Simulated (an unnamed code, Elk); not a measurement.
## Core levels of CsCl

```yaml
crystal:
  lattice:
    - [4.12300, 0.00000, 0.00000]
    - [0.00000, 4.12300, 0.00000]
    - [0.00000, 0.00000, 4.12300]
  atoms:
    - { symbol: Cs, position: [0.00000, 0.00000, 0.00000] }
    - { symbol: Cl, position: [0.50000, 0.50000, 0.50000] }
```

Atoms are numbered in the order listed.

The cell is COD entry 9008789, as deposited and not checked against the literature; nothing was relaxed.

All numbers below come from DFT, PBE, all-electron APW+lo, Dirac cores, scalar-relativistic bands (Elk 11.2.3 with local patches).

Numerical set-up: a Γ-centred 6×6×6 k mesh, Fermi–Dirac smearing of 0.0136 eV, R·Kmax = 8 on the mean sphere radius, lmax = 10, no spin polarisation; local orbitals for empty d or f shells were added to the species files; the unnamed code's LAPW agrees with Elk's plain run of this crystal within 0.15 eV in the gap (where the two part, Elk's levels and gaps are left out).

Levels are Kohn–Sham eigenvalues in eV below the valence-band top. Cores are solved by the Dirac equation on point nuclei, without Breit or QED terms; the bands are scalar-relativistic. These are initial-state values: measured binding energies are usually larger (except deep s levels of the heaviest atoms), while splittings and shifts carry over better.

Cs1 (sphere radius 2.80 bohr, 53.03 e inside): 1s 35764.9, 2s 5601.9, 2p1/2 5269.4, 2p3/2 4917.1, 3s 1158.75, 3p1/2 1019.93, 3p3/2 952.41, 3d3/2 708.62, 3d5/2 694.29, 4s 212.57, 4p1/2 162.76, 4p3/2 148.99

Q: List the core levels of Cl2.

A: 1s 2741.5, 2s 243.26, 2p1/2 183.31, 2p3/2 181.62.

Q: What are the spin–orbit splittings of the core shells of Cs1?

A: 2p 352.3 eV, 3p 67.5 eV, 3d 14.3 eV, 4p 13.8 eV.

Wall time of the runs with 2 atoms in the input: unnamed code, 8.9 s on one thread (processor not recorded). The unnamed code was a development build.
